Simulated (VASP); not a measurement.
# NaHF2 (R-3m) in VASP: settings compared

One crystal, NaHF2, is run at these levels: PBEsol+D3(BJ), revPBE+dDsC, PBEsol; tasks: density of states, dielectric tensor, equation of state.

Everything below comes from runs of VASP 6.6.1. Logs are shortened: lines on timing, memory, paths and dates and some standing lists are left out, and cuts for length are marked.

### Step 1. The crystal as given

It takes space group R-3m (No. 166, trigonal). The conventional cell has a = 3.474 Å, b = 3.474 Å, c = 13.750 Å, α = 90.00°, β = 90.00°, γ = 120.00°. Na (site symmetry -3m) has 6 F at 2.32 Å as nearest neighbours. F (site symmetry 3m) is surrounded by 1 H at 1.13 Å. H (site symmetry -3m) is surrounded by 2 F at 1.13 Å.

### Step 2. Density of states, PBEsol+D3(BJ)

The input, run.py:

```python
from ase.calculators.vasp import Vasp
from ase.dft.dos import DOS
from ase.io import read

atoms = read('NaHF2.cif')
calc = Vasp(
    directory='calc',
    xc='pbesol',
    pp='PBE',
    setups={'base': 'minimal', 'Na': '_pv', 'F': '_s', 'H': '_s'},
    prec='Accurate',
    encut=400,
    ediff=1e-06,
    ismear=-5,
    sigma=0.05,
    lreal=False,
    lasph=True,
    nelm=60,
    algo='Normal',
    isif=2,
    lwave=False,
    lcharg=False,
    ivdw=12,
    lorbit=10,
    amix=0.8,
    kpts=[9, 9, 9],
    gamma=True,
    nbands=19,
    nelect=22.02,
)
atoms.calc = calc

print('energy (eV):', atoms.get_potential_energy())
print('free energy (eV):', atoms.get_potential_energy(force_consistent=True))
print('forces (eV/A):')
print(atoms.get_forces())
print('stress (eV/A^3, Voigt):', atoms.get_stress())
print('Fermi level (eV):', calc.get_fermi_level())
dos = DOS(calc, width=0.05, window=(-10, 10), npts=301)
print('E - E_F (eV), DOS (1/eV)')
for e, g in zip(dos.get_energies(), dos.get_dos()):
    print(f'{e:8.3f} {g:10.4f}')
```

The input, NaHF2.cif:

```cif
data_NaHF2
_cell_length_a 5.00298275
_cell_length_b 5.00298275
_cell_length_c 5.00298275
_cell_angle_alpha 40.63143006
_cell_angle_beta 40.63143006
_cell_angle_gamma 40.63143006
_space_group_name_H-M_alt 'P1'
_space_group_name_Hall 'P 1'
_space_group_IT_number 1
loop_
_space_group_symop_operation_xyz
'x,y,z'
loop_
_atom_site_label
_atom_site_type_symbol
_atom_site_symmetry_multiplicity
_atom_site_Wyckoff_symbol
_atom_site_fract_x
_atom_site_fract_y
_atom_site_fract_z
_atom_site_occupancy
Na1 Na 1 a 0.0000000000 0.0000000000 0.0000000000 1
F1 F 1 a 0.5824000000 0.5824000000 0.5824000000 1
F2 F 1 a 0.4176000000 0.4176000000 0.4176000000 1
H1 H 1 a 0.5000000000 0.5000000000 0.5000000000 1
```

Potentials or basis: VASP PAW PBE potentials, release 64 (Na_pv, F_s, H_s).

On the command line:

```bash
> python run.py
```

What it wrote:

```text
energy (eV): -17.89613036
free energy (eV): -17.89613036
forces (eV/A):
[[-0.         -0.          0.        ]
 [ 0.43350557  0.16049376  0.10114516]
 [-0.43350557 -0.16049376 -0.10114516]
 [ 0.          0.          0.        ]]
stress (eV/A^3, Voigt): [-0.01234256  0.00358925  0.00511474 -0.00159478 -0.00430762 -0.00683519]
Fermi level (eV): 3.47268509
E - E_F (eV), DOS (1/eV)
 -10.000     0.0000
  -9.933     0.0000
  -9.867     0.0000
  -9.800     0.0000
  -9.733     0.0000
  -9.667     0.0000
  -9.600     0.0000
  -9.533     0.0000
  -9.467     0.0000
  -9.400     0.0000
  -9.333     0.0000
  -9.267     0.0000
  -9.200     0.0000
  -9.133     0.0000
  -9.067     0.0000
  -9.000     0.0001
  -8.933     0.0339
  -8.867     0.6001
  -8.800     1.0179
  -8.733     2.2791
  -8.667     3.1957
  -8.600     6.0743
  -8.533     4.5909
  -8.467     3.3406
  -8.400     2.7083
  -8.333     3.7572
  -8.267     4.2431
  -8.200     5.4947
  -8.133     7.7516
  -8.067     8.9095
  -8.000    10.1170
  -7.933     8.5903
  -7.867     6.3315
  -7.800     6.5185
  -7.733     5.7609
  -7.667     6.7931
  -7.600     8.3750
  -7.533    12.0443
  -7.467    13.3967
  -7.400    10.2719
  -7.333     5.6478
  -7.267     1.9623
  -7.200     0.1845
  -7.133     0.0014
  -7.067     0.0000
  -7.000     0.0000
  -6.933     0.0000
  -6.867     0.0000
  -6.800     0.0000
  -6.733     0.0000
  -6.667     0.0000
  -6.600     0.0000
  -6.533     0.0000
  -6.467     0.0000
  -6.400     0.0000
  -6.333     0.0000
  -6.267     0.0000
  -6.200     0.0000
  -6.133     0.0000
  -6.067     0.0000
  -6.000     0.0000
  -5.933     0.0000
  -5.867     0.0000
  -5.800     0.0000
  -5.733     0.0000
  -5.667     0.0000
  -5.600     0.0000
  -5.533     0.0000
  -5.467     0.0000
  -5.400     0.0000
  -5.333     0.0000
  -5.267     0.0000
  -5.200     0.0000
  -5.133     0.0000
  -5.067     0.0000
  -5.000     0.0000
  -4.933     0.0000
  -4.867     0.0000
  -4.800     0.0000
  -4.733     0.0000
  -4.667     0.0000
  -4.600     0.0000
  -4.533     0.0000
  -4.467     0.0000
  -4.400     0.0000
  -4.333     0.0000
  -4.267     0.0000
  -4.200     0.0000
  -4.133     0.0000
  -4.067     0.0000
  -4.000     0.0000
  -3.933     0.0000
  -3.867     0.0000
  -3.800     0.0000
  -3.733     0.0000
  -3.667     0.0000
  -3.600     0.0000
  -3.533     0.0000
  -3.467     0.0000
  -3.400     0.0000
  -3.333     0.0000
  -3.267     0.0000
  -3.200     0.0000
  -3.133     0.0000
  -3.067     0.0000
  -3.000     0.0000
  -2.933     0.0000
  -2.867     0.0000
  -2.800     0.0000
  -2.733     0.0000
  -2.667     0.0000
  -2.600     0.0000
  -2.533     0.0000
  -2.467     0.0000
  -2.400     0.0000
  -2.333     0.0000
  -2.267     0.0000
  -2.200     0.0000
  -2.133     0.0000
  -2.067     0.0000
  -2.000     0.0000
  -1.933     0.0000
  -1.867     0.0000
  -1.800     0.0000
  -1.733     0.0000
  -1.667     0.0000
  -1.600     0.0000
  -1.533     0.0000
  -1.467     0.0000
  -1.400     0.0000
  -1.333     0.0000
  -1.267     0.0000
  -1.200     0.0000
  -1.133     0.0000
  -1.067     0.0000
  -1.000     0.0000
  -0.933     0.0000
  -0.867     0.0000
  -0.800     0.0000
  -0.733     0.0000
  -0.667     0.0000
  -0.600     0.0000
  -0.533     0.0000
  -0.467     0.0056
  -0.400     0.0310
  -0.333     0.0121
  -0.267     0.0608
  -0.200     0.0148
  -0.133     0.0342
  -0.067     0.2684
   0.000     0.1840
   0.067     0.0318
   0.133     0.2240
   0.200     0.0979
   0.267     0.1782
   0.333     0.0534
   0.400     0.0034
   0.467     0.1137
   0.533     0.2028
   0.600     0.4706
   0.667     0.2605
   0.733     0.2256
   0.800     0.4362
   0.867     0.0995
   0.933     0.3144
   1.000     0.4120
   1.067     0.2178
   1.133     0.2484
   1.200     0.0874
   1.267     0.0996
   1.333     0.2746
   1.400     0.2628
   1.467     0.5362
   1.533     0.9061
   1.600     0.4150
   1.667     0.2930
   1.733     0.2237
   1.800     0.3923
   1.867     0.3623
   1.933     0.5833
   2.000     0.6442
   2.067     0.6532
   2.133     0.0963
   2.200     0.4658
   2.267     0.3466
   2.333     0.2522
   2.400     0.1344
   2.467     0.2665
   2.533     0.2617
   2.600     0.3415
   2.667     0.8299
   2.733     0.8208
   2.800     1.1372
   2.867     0.3876
   2.933     0.8202
   3.000     0.6611
   3.067     0.2622
   3.133     0.3602
   3.200     0.1703
   3.267     1.0991
   3.333     1.6222
   3.400     0.3702
   3.467     0.1204
   3.533     0.0726
   3.600     0.4964
   3.667     1.0274
   3.733     0.6270
   3.800     0.4513
   3.867     1.0995
   3.933     1.7012
   4.000     0.9477
   4.067     1.0889
   4.133     0.4126
   4.200     0.6533
   4.267     1.0814
   4.333     0.4374
   4.400     0.6684
   4.467     0.9005
   4.533     1.0044
   4.600     0.6002
   4.667     0.7107
   4.733     1.5030
   4.800     0.8964
   4.867     0.6207
   4.933     1.2400
   5.000     1.6471
   5.067     1.8230
   5.133     1.6943
   5.200     0.9192
   5.267     1.2396
   5.333     0.9228
   5.400     0.8506
   5.467     0.9680
   5.533     1.0558
   5.600     0.8747
   5.667     1.3040
   5.733     1.8474
   5.800     0.7684
   5.867     0.9807
   5.933     1.0815
   6.000     1.1664
   6.067     0.6483
   6.133     1.1269
   6.200     1.1585
   6.267     1.3827
   6.333     1.2571
   6.400     0.9550
   6.467     2.1296
   6.533     2.4845
   6.600     0.6148
   6.667     1.0686
   6.733     1.5955
   6.800     0.7679
   6.867     0.7254
   6.933     0.8796
   7.000     1.1794
   7.067     2.1337
   7.133     1.5589
   7.200     1.1872
   7.267     2.4298
   7.333     2.4065
   7.400     0.8596
   7.467     0.9408
   7.533     1.6540
   7.600     1.4064
   7.667     1.6539
   7.733     1.8262
   7.800     0.7595
   7.867     0.6741
   7.933     0.4145
   8.000     1.6474
   8.067     1.9626
   8.133     1.9819
   8.200     1.6171
   8.267     1.3106
   8.333     1.2203
   8.400     1.5968
   8.467     1.1455
   8.533     1.0667
   8.600     1.9415
   8.667     2.8957
   8.733     1.4265
   8.800     1.5848
   8.867     1.2062
   8.933     1.1186
   9.000     1.9032
   9.067     1.1731
   9.133     1.7394
   9.200     2.0696
   9.267     1.6805
   9.333     1.3314
   9.400     1.6048
   9.467     0.7578
   9.533     1.4912
   9.600     1.4812
   9.667     1.3931
   9.733     1.9882
   9.800     1.7208
   9.867     1.9719
   9.933     1.6563
  10.000     1.3221
```

Wall time 66 s (1 thread of Intel Xeon Platinum 8259CL at 2.50GHz (Skylake/Cascade Lake), shared host); peak memory 0.22 GiB.

The run converged, but some of its settings lie outside the range that counts as converged (typed here: AMIX = 0.8; NELECT = 22.020000), so its numbers aren't taken as properties of the crystal.

What came out:

- Free energy: -17.8961 eV
- Largest force: 0.473 eV/Å
- Band gap on the k mesh: none (metal or under the smearing width)
- Valence electrons inside the program's atomic spheres: Na 6.03; F 6.89; H 0.99
- Dispersion energy per atom: -0.069 eV

Caveat: the cell is charged against a uniform background, so pressure and absolute levels hang on convention; the PAW data sets were made with another functional, which shifts forces and pressure a little; pairwise dispersion overbinds metals, which lowers pressure and volume; tetrahedron occupations give inexact forces and stress in metals.

### Step 3. Dielectric tensor, revPBE+dDsC (volume scaled by 1.04)

The input, INCAR:

```
PREC = Accurate ; ENCUT = 500
EDIFF = 1E-8 ; ISMEAR = -1
SIGMA = 0.02 ; LREAL = False
LASPH = True ; NELM = 80
ALGO = Normal ; ISIF = 2
LWAVE = False ; LCHARG = False
GGA = RE ; IVDW = 4
LEPSILON = True ; NBANDS = 12
```

The input, KPOINTS:

```
regular mesh
0
Gamma
  6 6 6
```

The input, POSCAR:

```
NaHF2
1.0
    1.7598578844      1.0160544233      4.6436472675
   -1.7598578844      1.0160544233      4.6436472675
    0.0000000000     -2.0321088467      4.6436472675
Na F H
1 2 1
Direct
    0.0000000000      0.0000000000      0.0000000000
    0.5824000000      0.5824000000      0.5824000000
    0.4176000000      0.4176000000      0.4176000000
    0.5000000000      0.5000000000      0.5000000000
```

Potentials or basis: VASP PAW PBE potentials, release 64 (Na, F, H).

On the command line:

```bash
> cat potpaw_PBE.64/Na/POTCAR potpaw_PBE.64/F/POTCAR potpaw_PBE.64/H/POTCAR > POTCAR
> mpirun -np 1 vasp_std > vasp.out
```

OUTCAR:

```text
PREC = Accurate
   ENCUT = 500
   EDIFF = 1E-8
   ISMEAR = -1
   LREAL = False
   LASPH = True
   NELM = 80
   ISIF = 2
   GGA = RE
   IVDW = 4
   LEPSILON = True
  IVDW =   4

 ion  position               nearest neighbor table
   1  0.000  0.000  0.000-   2 2.35   2 2.35   3 2.35   3 2.35   2 2.35   3 2.35
   2  0.582  0.582  0.582-   4 1.15   1 2.35   1 2.35   1 2.35
   3  0.418  0.418  0.418-   4 1.15   1 2.35   1 2.35   1 2.35
   4  0.500  0.500  0.500-   2 1.15   3 1.15

  LATTYP: Found a trigonal (rhomboedric) cell.
 ALAT       =     5.0688190251
 COS(alpha) =     0.7589142057

[... 648 lines left out ...]
     0.00000  0.00000 -0.00001

 MACROSCOPIC STATIC DIELECTRIC TENSOR (including local field effects in DFT)
 ------------------------------------------------------
           1.572413     0.000000     0.000000
           0.000000     1.572413    -0.000000
           0.000000    -0.000000     1.775358
 ------------------------------------------------------

 PIEZOELECTRIC TENSOR (including local field effects)  for field in x, y, z        (e  Angst)
          XX          YY          ZZ          XY          YZ          ZX
  --------------------------------------------------------------------------------
  x     0.00000     0.00000     0.00000     0.00000     0.00000     0.00000
  y     0.00000     0.00000     0.00000     0.00000     0.00000     0.00000
  z     0.00000     0.00000     0.00000     0.00000     0.00000     0.00000

 PIEZOELECTRIC TENSOR (including local field effects)  for field in x, y, z        (C/m^2)
          XX          YY          ZZ          XY          YZ          ZX
  --------------------------------------------------------------------------------
  x     0.00000     0.00000     0.00000     0.00000     0.00000     0.00000
  y     0.00000     0.00000     0.00000     0.00000     0.00000     0.00000
  z     0.00000     0.00000     0.00000     0.00000     0.00000     0.00000

 BORN EFFECTIVE CHARGES (including local field effects) (in |e|, cummulative output)
 ---------------------------------------------------------------------------------
 ion    1
    1     1.02024     0.00000     0.00000
    2     0.00000     1.02024    -0.00000
    3     0.00000    -0.00000     1.04356
 ion    2
    1    -0.67530     0.00000     0.00000
    2     0.00000    -0.67530     0.00000
    3     0.00000     0.00000    -1.49868
 ion    3
    1    -0.67530     0.00000     0.00000
    2     0.00000    -0.67530     0.00000
    3     0.00000     0.00000    -1.49868
 ion    4
    1     0.33035     0.00000     0.00000
    2     0.00000     0.33035    -0.00000
    3     0.00000    -0.00000     1.95379
```

OSZICAR:

```text
N       E                     dE             d eps       ncg     rms          rms(c)
DAV:   1     0.111033827388E+03    0.11103E+03   -0.76439E+03   768   0.112E+03
DAV:   2    -0.105966350260E+02   -0.12163E+03   -0.10863E+03  1016   0.271E+02
[... 12 lines left out ...]
RMM:   6    -0.119034991742E+00   -0.83476E-03   -0.98350E-05  1347   0.774E-02    0.167E-02
RMM:   7    -0.119019142889E+00    0.15849E-04   -0.97954E-06  1326   0.336E-02    0.303E-03
RMM:   8    -0.119023568501E+00   -0.44256E-05   -0.35247E-07  1373   0.124E-02    0.130E-03
RMM:   9    -0.119015521836E+00    0.80467E-05   -0.99759E-08  1380   0.256E-03    0.580E-04
RMM:  10    -0.119009342913E+00    0.61789E-05    0.29120E-09  1394   0.130E-03    0.477E-05
RMM:  11    -0.119011110684E+00   -0.17678E-05    0.49695E-10  1251   0.194E-04    0.183E-05
RMM:  12    -0.119010732401E+00    0.37828E-06   -0.27352E-09   895   0.861E-05    0.516E-06
```

stdout:

```text
POSCAR found type information on POSCAR NaF H
 POSCAR found :  3 types and       4 ions
 scaLAPACK will be used
 -----------------------------------------------------------------------------
[... 82 lines left out ...]
 total        electrons   14.2857916449037
 augmentation electrons   2.60403628832146
 soft         electrons   13.3956208600751
 total        electrons   15.9996571483965
 translations:           2           2           2
 augmentation electrons   15.9996572422623
 total        electrons   15.9996572422623
 augmentation electrons   14.2857916449037
 total        electrons   14.2857916449037
 augmentation electrons   2.60403624861958
 soft         electrons   13.3956208600751
 total        electrons   15.9996571086947
 translations:           2           2           2
 Born effective charges drift removed
```

Run time: 5.7 min. Hardware: 1 thread of Intel Xeon Platinum 8259CL at 2.50GHz (Skylake/Cascade Lake), shared host; peak memory 0.34 GiB.

The run converged, but some of its settings lie outside the range that counts as converged (typed here: k = 6 × 6 × 6; NBANDS = 12), so its numbers aren't taken as properties of the crystal.

What came out:

| Property | Result |
| --- | --- |
| Band gap on the k mesh | 7.11 eV, indirect (least direct gap 7.28 eV) |
| Hirshfeld charges | Na +0.33; F -0.25; H +0.18 e |
| Electronic dielectric tensor (diagonal) | 1.57, 1.57, 1.78 |
| Born charges (mean of the diagonal) | Na +1.03; F -0.95; H +0.87 e |
| Dispersion energy per atom | -0.117 eV |

Caveat: the PAW data sets were made with another functional, which shifts forces and pressure a little.

### Step 4. Equation of state, PBEsol

The input, run.py:

```python
from ase.calculators.vasp import Vasp
from ase.eos import EquationOfState
from ase.io import Trajectory
from ase.spacegroup import crystal
from ase.units import GPa

atoms = crystal(
    ['Na', 'F', 'H'],
    basis=[[0.0, 0.0, 0.0], [0.6666666667, 0.3333333333, 0.9157333333], [0.6666666667, 0.3333333333, 0.8333333333]],
    spacegroup=166,
    setting=1,
    cellpar=[3.474, 3.474, 13.75, 90.0, 90.0, 120.0],
    primitive_cell=True,
)
calc = Vasp(
    directory='calc',
    xc='pbesol',
    pp='PBE',
    setups='recommended',
    prec='Accurate',
    encut=520,
    ediff=1e-06,
    ismear=0,
    sigma=0.05,
    lreal=False,
    lasph=True,
    nelm=80,
    algo='Normal',
    isif=2,
    lwave=False,
    lcharg=False,
    kpts=[9, 9, 9],
    gamma=True,
)
atoms.calc = calc
cell = atoms.cell.copy()
volumes, energies = [], []
traj = Trajectory('eos.traj', 'w')
for x in [0.94, 0.96, 0.98, 1.0, 1.02, 1.04, 1.06]:
    atoms.set_cell(cell * x ** (1 / 3), scale_atoms=True)
    volumes.append(atoms.get_volume())
    energies.append(atoms.get_potential_energy())
    traj.write(atoms)
    print(f'{x:5.2f} {volumes[-1]:12.5f} {energies[-1]:14.6f}')

v0, e0, B = EquationOfState(volumes, energies, eos='sj').fit()
print(f'V0 = {v0:.4f} A^3, E0 = {e0:.6f} eV, B = {B / GPa:.2f} GPa')
```

Potentials or basis: VASP PAW PBE potentials, release 64 (F, H, Na_pv).

On the command line:

```bash
> python run.py
```

It took 9 min on 1 thread of Intel Xeon Platinum 8259CL at 2.50GHz (Skylake/Cascade Lake), shared host; peak memory 0.26 GiB.

Results (log left out):

```
Equilibrium volume                        : 12.17 Å³/atom
Bulk modulus at fixed shape and positions : 49 GPa
Pressure derivative of the bulk modulus   : 4.2
```

Energy against volume, from the lowest point:
| volume (Å³/atom) | energy (meV/atom) |
| --- | --- |
| 11.257 | 12.03 |
| 11.497 | 6.30 |
| 11.736 | 2.53 |
| 11.976 | 0.48 |
| 12.216 | 0.00 |
| 12.455 | 0.96 |
| 12.695 | 3.17 |

Caveat: the cell was scaled at fixed shape and fractional positions, which overstates the stiffness of a crystal with free parameters, most of all of layers and chains; the PAW data sets were made with another functional, which shifts forces and pressure a little.
